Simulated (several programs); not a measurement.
LaBi2O4Cl (P4/mmm) from a database of computed structures, relaxed with r2SCAN+rVV10 in the unnamed code, was computed with several methods. Space group P4/mmm (No. 123), tetragonal; conventional cell a = 3.939 Å, c = 9.047 Å, 17.55 Å³ an atom. La has 8 O at 2.49 Å; Bi has 4 O at 2.24 Å and 4 Cl at 3.39 Å; Cl has 8 Bi at 3.39 Å and 8 O at 3.59 Å; O has 2 Bi at 2.24 Å and 2 La at 2.49 Å and 2 Cl at 3.59 Å. Calculated for a static, non-magnetic cell.

```
CELL_PARAMETERS angstrom
3.93926 0.00000 0.00000
0.00000 3.93926 0.00000
0.00000 0.00000 9.04683
ATOMIC_POSITIONS crystal
La 0.00000 0.00000 0.00000
Bi 0.50000 0.50000 0.28591
Bi 0.50000 0.50000 0.71409
Cl 0.00000 0.00000 0.50000
O 0.00000 0.50000 0.16779
O 0.00000 0.50000 0.83221
O 0.50000 0.00000 0.16779
O 0.50000 0.00000 0.83221
```

Gaps and times are for a single point on this cell; volume and bulk modulus come from each method's own relaxation or energy curve at fixed shape, which is too stiff where a cell has free coordinates or axes. Times are rough, from shared hosts (Arm Neoverse V2; Intel Xeon 6975P-C). A dagger marks a closed or tiny gap in a crystal that DFT finds insulating: a failure of the method or a wrong SCF state. A double dagger marks a value from a curve with shape and coordinates held. A star marks a curve whose lowest point is an end point. PM6 (MOPAC), PM7 (MOPAC), GFN1-xTB (tblite), GFN2-xTB (tblite) treat a cluster of cells at its zone centre, which samples few k points: where these miss a band edge, the gap comes out too large for that reason alone. Gaps from k meshes are read at a limited set of points (mesh, symmetry points, PBE's band edges), so each method's own least gap may be somewhat smaller. xTB and the PM methods were fitted mostly to molecules, and can miss a solid's gap by electronvolts. Times of the plane-wave ladder aren't listed, since it ran on unlike processors and cards. Curves at held shape can't give the bulk modulus of a layered or molecular crystal, so none is listed. d marks a direct gap, i an indirect one (no mark: not told apart), a dash a value that wasn't computed or didn't pass its checks.

```csv
method,kind,gap (eV),own volume (Å³/atom),bulk modulus (GPa),atoms computed,processor time
PBE-D3(BJ),semilocal,–,17.70,–,8,–
r2SCAN+rVV10,semilocal,–,17.55,–,8,–
PBE-D4,semilocal,–,17.69,–,8,–
light PBE (260 eV and a coarse mesh),light plane-wave,1.25 i,–,–,8,2 s
GFN1-xTB (tblite),tight binding,0.10†,–,–,cluster,–
GFN2-xTB (tblite),tight binding,0.94,17.87‡,–,cluster,–
LDA,semilocal,1.13 i,–,–,8,–
PBE,semilocal,1.27 i,–,–,8,–
PM6 (MOPAC),semi-empirical,3.77,–,–,cluster,–
PM7 (MOPAC),semi-empirical,2.53,15.87*‡,–,cluster,–
r2SCAN,semilocal,1.66 i,–,–,8,–
PBE+SOC,semilocal,1.12 i,–,–,8,–
HSE06,hybrid,2.17 i,–,–,8,–
PBE0,hybrid,2.84 i,–,–,8,–
Hartree-Fock,exact exchange,8.42 i,–,–,8,–
DDH-PBE0,hybrid,2.36 i,–,–,8,–
```

Question: How far from the measured values lie the methods that can be set against them?

Answer:
- Volume, measured 18.09 Å³ an atom: PBE-D3(BJ) -2.1 %, r2SCAN+rVV10 -3.0 %, PBE-D4 -2.2 %.
The calculations are for a static lattice; samples hold vibrations, temperature and, in optical gaps, excitons. A measured value is shown where most reports agree with it, and only for the quantities listed. Sources: 18.09 Å³ an atom (from the lattice constants; a of tetragonal cell; 300 K; “Ultra-fast Oxygen Conduction in Sill'en Oxychlorides”; sintered pellet slightly La- and O-deficient with excess Cl; 2024; arxiv:2406.07723).

Only the rows marked +SOC include spin-orbit coupling.
